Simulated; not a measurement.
**Ba₂MgH₆ in 5 trial structures**

Ba₂MgH₆ was placed in 5 structures, taken from a database of computed structures, borrowed from other compounds or built from prototypes, and relaxed with PBEsol and then r2SCAN+rVV10, symmetry kept. Energies are static, from a final single point; gaps are the least over its mesh and special points. Computed values for non-magnetic cells; some structures come from databases, others from prototypes and may be hypothetical.

| start | ends in | volume (Å³/atom) | energy, r2SCAN+rVV10 (meV/atom) | gap, r2SCAN+rVV10 (eV) | shaken (PBEsol) |
| --- | --- | --- | --- | --- | --- |
| V2CdO6 type (No. 12) | C2/m | 14.20 | 153 | 2.42 | not tested |
| Li2ZrF6 type (No. 162) | P-31m | 16.60 | 294 | 1.71 | not tested |
| Ba2SrI6 type (No. 189) | P-62m | 13.88 | 205 | 2.29 | not tested |
| Nd2SO6 type (No. 121) | I-42m | 19.66 | 215 | 2.82 | not tested |
| database cell P-3m1 (9 atoms) | P-3m1 | 13.88 | 0 | 3.41 | not tested |

Energies count from the lowest cell; the last column tells what a randomly displaced small cell does when relaxed without symmetry, which tests only the distortions that fit it.

Of the symmetric cells the lowest is the one started from database cell P-3m1 (9 atoms), which ends in P-3m1 (No. 164), 153 meV an atom below the next (V2CdO6 type (No. 12)). Other structures, not tried here, could lie lower.

The cells in order of energy (the first three):
- database cell P-3m1 (9 atoms): P-3m1, 13.88 Å³ an atom. Ba is surrounded by 12 H at 2.73–2.84 Å; Mg is surrounded by 6 H at 1.96 Å; H is surrounded by 1 Mg at 1.96 Å and 4 Ba at 2.73–2.84 Å.
- V2CdO6 type (No. 12): C2/m, 14.20 Å³ an atom. Ba has 10 H at 2.55–2.93 Å; Mg has 6 H at 1.81–2.20 Å; H has 1 Mg at 1.81 Å and 3 Ba at 2.55–2.78 Å; H has 1 H at 2.33 Å and 5 Ba at 2.66–2.85 Å; H has 2 Mg at 2.20 Å and 2 Ba at 2.93 Å.
- Ba2SrI6 type (No. 189): P-62m, 13.88 Å³ an atom. Ba is surrounded by 9 H at 2.53–2.69 Å; Mg is surrounded by 9 H at 2.29–2.34 Å; H is surrounded by 1 Mg at 2.34 Å and 4 Ba at 2.69 Å; H is surrounded by 2 Mg at 2.29 Å and 2 Ba at 2.53 Å.

The lowest symmetric cell:
```yaml
crystal:
  lattice:
    - [5.66637, 0.00000, 0.00000]
    - [-2.83319, 4.90722, 0.00000]
    - [0.00000, 0.00000, 4.49280]
  atoms:
    - { symbol: Ba, position: [0.66667, 0.33333, 0.26868] }
    - { symbol: Ba, position: [0.33333, 0.66667, 0.73132] }
    - { symbol: Mg, position: [0.00000, 0.00000, 0.00000] }
    - { symbol: H, position: [0.82875, 0.65751, 0.77380] }
    - { symbol: H, position: [0.82875, 0.17125, 0.77380] }
    - { symbol: H, position: [0.34249, 0.17125, 0.77380] }
    - { symbol: H, position: [0.17125, 0.34249, 0.22620] }
    - { symbol: H, position: [0.17125, 0.82875, 0.22620] }
    - { symbol: H, position: [0.65751, 0.82875, 0.22620] }
```

Spin-orbit coupling is left out.

Wall time of the runs with 9 atoms in the input: r2SCAN+rVV10 single point (5 runs), 6.4 to 61 s each; PBEsol relaxation (5 runs), 13 s to 2.6 min each; r2SCAN+rVV10 relaxation (5 runs), 30 s to 3 min each. They ran on 4 threads of various AMD EPYC, Arm Neoverse and Intel Xeon processors. Launch command: `dft run input.yaml --threads 4 --pin off --max-ram 4608MiB --backend cpu --events-out ev --progress --plain --runs-dir out`. The times give a sense of scale, and aren't a controlled comparison. The hosts were shared with other jobs. The program was a development build.
